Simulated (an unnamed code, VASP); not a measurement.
# TaS: VASP beside the unnamed code

INCAR

```
SYSTEM = TaS
ALGO = Normal
EDIFF = 1E-7
EDIFFG = -0.02
ENCUT = 600
GGA = PE
IBRION = 2
ISIF = 3
ISMEAR = -1
IVDW = 13
LASPH = .True.
LCHARG = .False.
LREAL = .False.
LWAVE = .False.
NELM = 100
NSW = 40
PREC = Accurate
SIGMA = 0.05
```

KPOINTS

```
k-points
0
Gamma
  9 9 8
  0 0 0
```

File POSCAR:

```
TaS
1.0
    3.2808899246      0.0000000000      0.0000000000
   -1.6404449623      2.8413340218      0.0000000000
    0.0000000000      0.0000000000      3.3327070000
Ta S
1 1
Direct
    0.6666666667      0.3333333333      0.0000000000
    0.0000000000      0.0000000000      0.5000000000
```

File input.yaml:

```yaml
crystal:
  lattice:
    - [3.2808899246, 0.0, 0.0]
    - [-1.6404449623, 2.8413340218, 0.0]
    - [0.0, 0.0, 3.332707]
  atoms:
    - { symbol: Ta, position: [0.6666666667, 0.3333333333, 0.0] }
    - { symbol: S, position: [0.0, 0.0, 0.5] }
hamiltonian:
  xc: pbe
  pseudopotentials: { kind: paw }
  dispersion: d4
kpoints:
  mp_grid: { grid: [9, 9, 8] }
scf:
  occupations: { method: fermi_dirac, width: 0.05 }
output:
  forces: true
  stress: true
  eigenvalues: true
relax:
  f_tol: 0.01
  max_steps: 40
  cell: { stress_tol: 0.05 }
```

The cell comes from a database or a generator and needn't be the stable form of this composition.

Alike in both runs: task relaxation of cell and atoms; functional PBE; dispersion D4; k mesh 9 × 9 × 8; occupations fermi-dirac, width 0.05 eV; no spin polarisation.

```csv
,VASP,unnamed code
version,VASP 6.6.1,unnamed code
potentials or method,"VASP PAW PBE potentials, release 64 (Ta_pv, S)",unnamed-code PAW
plane-wave cutoff (eV),600,420
valence electrons in the cell,17,19
```

|  | VASP | unnamed code | unnamed code less VASP |
| --- | --- | --- | --- |
| gap on the k mesh at the Fermi level, each at its own relaxed structure (eV) | none | none | - |
| relaxed volume (Å³/atom) | 15.21 | 15.20 | -0.015 |
| relaxed cell length with the largest relative difference (Å) | 3.324 | 3.322 | -0.0023 |
| energy change over the relaxation (meV/atom) | -4 | -5 | -0.5 |

A gap of «none» marks a metal or a gap that the smearing closes. The two sets of potentials don't hold the same shells in valence.

Caveats: pairwise dispersion overbinds metals, which lowers pressure and volume; the plane-wave basis is chosen anew once the cell has moved, so the energies of steps on either side of that aren't comparable (unnamed code). Spin-orbit coupling is left out, which matters for the levels of Ta.

Cost of the runs:

|  | VASP | unnamed code |
| --- | --- | --- |
| wall time | not given | 7.4 s |
| run on | 1 core | 2 threads |
| processor | Intel Xeon Platinum 8488C (Sapphire Rapids) | Arm Neoverse V2 |
| launch command | `mpirun -np 1 vasp_std > vasp.out` | `dft run input.yaml --threads 2 --pin off --max-ram 5632MiB --backend cpu --events-out ev --progress --plain --runs-dir out` |

Each time is that of a single run on a shared host, so it is rough. The unnamed code's time covers its whole relaxation, of 6 steps. The unnamed code was a development build.
